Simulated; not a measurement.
BaZn2As2:

```
CELL_PARAMETERS angstrom
-2.05379 2.05379 6.81097
2.05379 -2.05379 6.81097
2.05379 2.05379 -6.81097
ATOMIC_POSITIONS crystal
Ba 0.00000 0.00000 0.00000
As 0.36139 0.36139 0.00000
As 0.63861 0.63861 0.00000
Zn 0.25000 0.75000 0.50000
Zn 0.75000 0.25000 0.50000
```

The cell is a database's computed one.

| Item | Value |
| --- | --- |
| Program | unnamed code |
| Task | relaxation of cell and atoms |
| Functional | BLYP |
| Dispersion | D4 |
| Potentials or basis | built-in PAW |
| Cutoff | 420 eV (not typed: the program's choice for these potentials) |
| k mesh | 9 × 9 × 9 |
| Occupations | fermi-dirac, width 0.05 eV |
| Spin | no spin polarisation |

At the start: volume 22.98 Å³/atom.

**Question.** Where does the relaxation end?

**Answer.** It ends after 5 steps and the volume is 23.30 Å³/atom (+1.4 %); space group I4/mmm (No. 139, to 0.05 Å).

Step by step:
| step | energy change (eV) | largest force (eV/Å) | volume (Å³) |
| --- | --- | --- | --- |
| 1 | 0.0000 | 0.4164 | 114.92 |
| 2 | -0.0203 | 0.0219 | 115.47 |
| 3 | -0.0215 | 0.0008 | 116.39 |
| 4 | -0.0215 | 0.0000 | 116.48 |
| 5 | -0.0219 | 0.0001 | 116.48 |

Final structure:
```
CELL_PARAMETERS angstrom
-2.06549 2.06549 6.82572
2.06549 -2.06549 6.82572
2.06549 2.06549 -6.82572
ATOMIC_POSITIONS crystal
Ba 0.00000 0.00000 0.00000
As 0.36422 0.36422 0.00000
As 0.63578 0.63578 0.00000
Zn 0.25000 0.75000 0.50000
Zn 0.75000 0.25000 0.50000
```

Caveat: the plane-wave basis is chosen anew once the cell has moved, so the energies of steps on either side of that aren't comparable; the PAW data sets come from PBE, with cores solved anew for the run's functional, which leaves a small shift of forces and pressure.

The BLYP+D4 cell relaxation behind this (5 atoms in its input) needed 15 s (wall time) on 2 threads of AMD EPYC 9R45 (Zen 5), with a peak memory of 0.68 GiB. The command was `dft run input.yaml --threads 2 --pin off --max-ram 5632MiB --backend cpu --events-out ev --progress --plain --runs-dir out`. The host was shared, so the time is rough. The program was a development build.
